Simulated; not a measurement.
## Calculated with an electronic-structure code: LiGaGe, settings compared

Run with:

```bash
dft run input.yaml --threads 1 --pin off --max-ram 2560MiB --backend cpu --events-out ev --progress --plain --runs-dir out
```

Input:

```yaml
crystal:
  lattice:
    - [4.143443, 0.0, 0.0]
    - [-2.071722, 3.588331, 0.0]
    - [0.0, 0.0, 6.731731]
  atoms:
    - { symbol: Ga, position: [0.3333, 0.6667, 0.059] }
    - { symbol: Ga, position: [0.6666, 0.3333, 0.559] }
    - { symbol: Ge, position: [0.3333, 0.6667, 0.444] }
    - { symbol: Ge, position: [0.6666, 0.3333, 0.944] }
    - { symbol: Li, position: [0.0, 0.0, 0.247] }
    - { symbol: Li, position: [0.0, 0.0, 0.747] }
  symmetry: { tolerance: 0.0003 }
kpoints:
  mp_grid: { grid: [5, 5, 3], shift: [0, 0, 0] }
magnetization:
  spin_polarized: false
scf:
  occupations: { method: tetrahedron }
hamiltonian:
  pseudopotentials: { kind: paw }
  xc: r2scan
basis:
  ecutwfc: 500
output:
  forces: true
  stress: true
  eigenvalues: true
relax:
  max_steps: 40
  cell: {}
```

Origin of the cell: a database entry, scaled a little.

Output of this run (shortened):

```
SCF iter   1: F=—  HF=-16598.328415 eV  Δρ=7.72e-3  dr2=3.03e-2  dr2_τ=1.02e-2
SCF iter   2: F=—  HF=-16598.399057 eV  Δρ=2.09e-3  dr2=4.45e-3  dr2_τ=1.01e-4  defer=19
SCF iter   3: F=—  HF=-16598.398899 eV  Δρ=1.65e-3  dr2=2.29e-3  dr2_τ=2.07e-5  defer=19
SCF iter   4: F=—  HF=-16598.398995 eV  Δρ=5.12e-4  dr2=2.27e-4  dr2_τ=4.42e-6  defer=19
SCF iter   5: F=—  HF=-16598.398853 eV  Δρ=1.10e-4  dr2=1.13e-5  dr2_τ=2.36e-7  defer=19
SCF iter   6: F=—  HF=-16598.398857 eV  Δρ=3.89e-5  dr2=1.81e-6  dr2_τ=1.87e-8  defer=19
SCF iter   7: F=—  HF=-16598.398858 eV  Δρ=6.31e-6  dr2=5.13e-8  dr2_τ=3.94e-10  defer=19
SCF iter   8: F=—  HF=-16598.398858 eV  Δρ=1.06e-6  dr2=1.45e-9  dr2_τ=1.15e-11  defer=19
SCF iter   9: F=—  HF=-16598.398858 eV  Δρ=2.83e-7  dr2=8.46e-11  dr2_τ=8.02e-13  defer=19
SCF iter  10: F=-16598.398858 eV  HF=-16598.398858 eV  Δρ=4.17e-8  dr2=1.91e-12  dr2_τ=3.96e-14
relax step   1: F+E_penalty+E_count = -16598.398858 eV  Δ(F+E_penalty+E_count) = +0.000e0 eV  max|allowed force component| = 9.436e-2 eV/Å  Δτ_max = 0.0000 Å  P = +1.371 GPa  Ω = 100.088 Å³  (10 SCF iters, accepted)
relax step   2: F+E_penalty+E_count = -16598.412541 eV  Δ(F+E_penalty+E_count) = -1.368e-2 eV  max|allowed force component| = 1.117e-1 eV/Å  Δτ_max = 0.0403 Å  P = +0.144 GPa  Ω = 101.772 Å³ […]
relax step   3: F+E_penalty+E_count = -16598.417787 eV  Δ(F+E_penalty+E_count) = -5.246e-3 eV  max|allowed force component| = 4.087e-2 eV/Å  Δτ_max = 0.0152 Å  P = -0.058 GPa  Ω = 102.259 Å³ […]
relax step   4: F+E_penalty+E_count = -16598.418387 eV  Δ(F+E_penalty+E_count) = -5.999e-4 eV  max|allowed force component| = 1.354e-2 eV/Å  Δτ_max = 0.0133 Å  P = +0.003 GPa  Ω = 102.203 Å³ […]
relax step   5: F+E_penalty+E_count = -16598.418416 eV  Δ(F+E_penalty+E_count) = -2.914e-5 eV  max|allowed force component| = 3.741e-3 eV/Å  Δτ_max = 0.0013 Å  P = -0.010 GPa  Ω = 102.219 Å³ […]
relax step   6: F+E_penalty+E_count = -16598.419111 eV  Δ(F+E_penalty+E_count) = -6.948e-4 eV  max|allowed force component| = 3.727e-3 eV/Å  Δτ_max = 0.0000 Å  P = -0.006 GPa  Ω = 102.219 Å³  stress off target by 2.92e-2 GPa […]
SCF 6 converged in 6 iterations: F = -16598.419111 eV  dr2 = 4.13e-11
basis re-selected at this cell: Δ(F+E_penalty+E_count) = -6.948e-4 eV, ΔP = +0.004 GPa vs the last step (what re-selecting the basis moved, of the pressure what is left beyond the Pulay corre […]
SCF converged after 6 iterations
Stability not checked: this state was not tested for a lower state beside it, because cold or Methfessel-Paxton smearing, or corrected tetrahedra, fill the levels in a way that the test cannot read (fill_not_monotonic; […]
Free energy (F): -16598.419111 eV
Harris-Foulkes:  -16598.419111 eV  (|F-HF|=1.50e-9)
Internal energy: -16598.419111 eV  (E = F + TS)
E sigma→0 (E₀):  -16598.419111 eV
Fermi energy:    8.818192 eV
--- Per-component energies (eV) ---
  E_band       = -584.798511
  E_kinetic    = 498.514203
  E_local      = -9093.621162  (includes V_loc(G=0)·N_el)
  E_nonlocal   = 1624.087534
  E_hartree    = 4093.065768
  E_xc         = -285.656819
  E_vxc        = -287.730730  (∫ρ·V_xc dr)
  E_paw        = -8116.719912  (= ΣΔE_a)
  E_vpaw       = -1528.356794  (= ΣTr[D̂ρ^β])
  E_aug_tail   = -0.000259  (compensation charges beyond the density's cutoff)
  E_vtau       = 16.177140  (kinetic-family band-sum trace: ∫τ·v_τ [+ j·A + Jᵃ·Aᵃ] dr)
  E_ewald      = -5314.610791
  E_core_change = -3.477671  (= ΣΔE_core)
  E_smearing   = -0.000000  (= −TS)
  Σ components = -16598.419111   (vs F -16598.419111, Δ=0.00e0)
--- Forces (eV/Å), atoms counted from 1 ---
  atom   1  Ga     0.000000     0.000000    -0.003217
  atom   2  Ga    -0.000000    -0.000000    -0.003217
  atom   3  Ge     0.000000     0.000000    -0.000508
  atom   4  Ge    -0.000000    -0.000000    -0.000508
  atom   5  Li     0.000000     0.000000     0.003728
  atom   6  Li    -0.000000    -0.000000     0.003728
  max |Σ_I F_I| component: 5.56e-6 eV/Å
--- Stress (GPa, compression-positive) ---
        0.005742       0.000000       0.000000
        0.000000       0.005742      -0.000000
        0.000000      -0.000000      -0.029154
  P = ⅓ Tr σ = -0.0059 GPa (-0.059 kbar)
--- Relaxed structure (5 steps of the walk, 5 accepted, 1 SCFs on fresh bases) ---
  F+E_penalty+E_count = -16598.419111 eV   max|allowed force component| = 3.727e-3 eV/Å   (the final SCF, on the basis selected at the relaxed cell)
  cell:  # Å, volume = 102.2192 Å³
    - [4.181951, 2.913e-7, -4.181e-18]
    - [-2.090976, 3.621676, 2.440e-18]
    - [-6.792e-18, 6.563e-19, 6.749073]
  atoms:
    - { symbol: Ga, position: [0.333333, 0.666667, 0.053524] }
    - { symbol: Ga, position: [0.666667, 0.333333, 0.553524] }
    - { symbol: Ge, position: [0.333333, 0.666667, 0.439323] }
    - { symbol: Ge, position: [0.666667, 0.333333, 0.939323] }
    - { symbol: Li, position: [-1.848e-17, 0.0, 0.257153] }
    - { symbol: Li, position: [-1.848e-17, 0.0, 0.757153] }
```

The same input was run again with these changes:

1. `relax.f_tol` default → 0.005; `relax.max_displacement` default → 0.05; `scf.occupations.method` tetrahedron → cold; `scf.occupations.width` default → 0.025
2. `basis.ecutwfc` 500 → "200 eV"; `scf.occupations.method` tetrahedron → cold; `scf.occupations.width` default → 0.1
3. `scf.mixing.algorithm` default → msr1; `scf.mixing.beta` default → 0.2; `scf.mixing.ndim` default → 16; `scf.algorithm` default → direct_min; `hamiltonian.pseudopotentials` { kind: paw } → { kind: nc }
4. `kpoints.mp_grid.grid` [5, 5, 3] → [5, 4, 4]; `scf.max_iter` default → 50

| run | end | SCF iterations | volume (Å³/atom) | max force component (eV/Å) | moment (μB) | ΔE(σ→0) (meV/atom) |
| --- | --- | --- | --- | --- | --- | --- |
| base | converged | 51 | 17.04 | 0.004 | – | 0 |
| 1 | converged | 35 | 17.03 | 0.003 | – | 0.00 |
| 2 | relaxation steps ran out | 212 | – | – | – | – |
| 3 | input refused | 0 | – | – | – | – |
| 4 | converged | 50 | 17.04 | 0.002 | – | 1.10 |

Energies are compared only where functional, datasets, charge and starting cell are the same.

Caveats of the base run: forces and stress under tetrahedra may miss the slope of the energy; the relaxation held the start's symmetry, so the end may be a saddle point.

Run 4: the k mesh keeps only part of the crystal's symmetry.

Time of the base run: 51 s on 1 thread of Intel(R) Xeon(R) Platinum 8375C CPU @ 2.90GHz (Ice Lake), with other jobs on the host, peak memory 0.62 GiB, from the program's own first density.
